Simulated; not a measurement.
Input and command of a plane-wave DFT calculation:

```yaml
crystal:
  lattice:
    - [-6.428517949, 6.428517949, -6.428517949]
    - [6.428517949, 6.428517949, 6.428517949]
    - [6.428517949, -6.428517949, -6.428517949]
  atoms:
    - { symbol: Ni, position: [0.25, 0.75, 0.0], spin: 2.0 }
    - { symbol: Ba, position: [0.003882234, -0.003882234, 0.0] }
    - { symbol: Ba, position: [0.496117766, 0.75, 0.753882234] }
    - { symbol: Ba, position: [0.75, 0.25, 0.0] }
    - { symbol: Ba, position: [0.25, -0.003882234, 0.753882234] }
    - { symbol: Ba, position: [0.496117766, 0.503882234, 0.0] }
    - { symbol: Ba, position: [0.003882234, 0.257764468, 0.753882234] }
    - { symbol: Ba, position: [0.75, 0.75, 0.5] }
    - { symbol: Ba, position: [0.496117766, -0.003882234, 0.492235532] }
    - { symbol: Ba, position: [0.757764468, 0.503882234, 0.753882234] }
    - { symbol: Ba, position: [0.003882234, 0.75, 0.246117766] }
    - { symbol: Ba, position: [0.25, 0.25, 0.5] }
    - { symbol: Ba, position: [0.003882234, 0.503882234, 0.507764468] }
    - { symbol: Ba, position: [0.742235532, -0.003882234, 0.246117766] }
    - { symbol: Ba, position: [0.496117766, 0.242235532, 0.246117766] }
    - { symbol: Ba, position: [0.25, 0.503882234, 0.246117766] }
    - { symbol: S, position: [0.25, 0.5206606941, 0.7706606941] }
    - { symbol: S, position: [0.0206606941, 0.75, 0.7706606941] }
    - { symbol: S, position: [0.5, 0.5, 0.5] }
    - { symbol: S, position: [0.75, 0.0, 0.75] }
    - { symbol: S, position: [0.25, 0.75, 0.5] }
    - { symbol: S, position: [0.5, 0.25, 0.75] }
    - { symbol: S, position: [0.0, 0.0, 0.5] }
    - { symbol: S, position: [0.75, 0.5, 0.25] }
    - { symbol: S, position: [0.4793393059, 0.75, 0.2293393059] }
    - { symbol: S, position: [0.75, 0.25, 0.5] }
    - { symbol: S, position: [0.0206606941, 0.5206606941, 0.0] }
    - { symbol: S, position: [0.25, -0.0206606941, 0.2293393059] }
    - { symbol: S, position: [0.0, 0.25, 0.25] }
    - { symbol: S, position: [0.75, 0.75, 0.0] }
    - { symbol: S, position: [0.4793393059, -0.0206606941, 0.0] }
    - { symbol: S, position: [0.25, 0.25, 0.0] }
  host:
    lattice:
      - [0.0, 3.2142589745, 3.2142589745]
      - [3.2142589745, 0.0, 3.2142589745]
      - [3.2142589745, 3.2142589745, 0.0]
    atoms:
      - { symbol: Ba, position: [0.0, 0.0, 0.0] }
      - { symbol: S, position: [0.5, 0.5, 0.5] }
total_charge: 1
basis:
  ecutwfc: 420
  xc_grid: 2
kpoints:
  mp_grid: { grid: [2, 2, 2], shift: [0.5, 0.5, 0.5] }
hamiltonian:
  xc: pbe
scf:
  occupations: { method: gaussian, width: 0.01 }
output:
  forces: true
  stress: false
  eigenvalues: true
  populations: true
  charged_corrections:
    defect_position: [0.25, 0.75, 0.0]
    epsilon: [[15.3131, 0.0, 0.0], [0.0, 15.3131, 0.0], [0.0, 0.0, 15.3131]]
magnetization:
  spin_polarized: true
relax:
  adjacent_minimum: "off"
  f_tol: 0.025
  max_steps: 45
```

```bash
dft run input.yaml --threads 4 --pin off --max-ram 6144MiB --backend cpu --events-out ev --progress --plain --runs-dir out
```

Processor: Arm Neoverse V2, 4 threads, on a host shared with other jobs.

**Question.** How long does it run, and how much memory does it take?

**Answer.** About 3.4 min on 4 threads of Arm Neoverse V2, with other jobs on the host, peak memory 3.3 GiB. It solves 165 bands at 2 k points (the mesh reduced by the symmetry that the task leaves, which can be less than the crystal's) with about 20833 plane waves, in 89 SCF iterations over 9 ionic steps.

The relaxation kept the symmetry at the defect while a level is partly filled, so a distortion that splits the level (Jahn–Teller) was held off and may lie lower. The cell is also small for a charged defect.
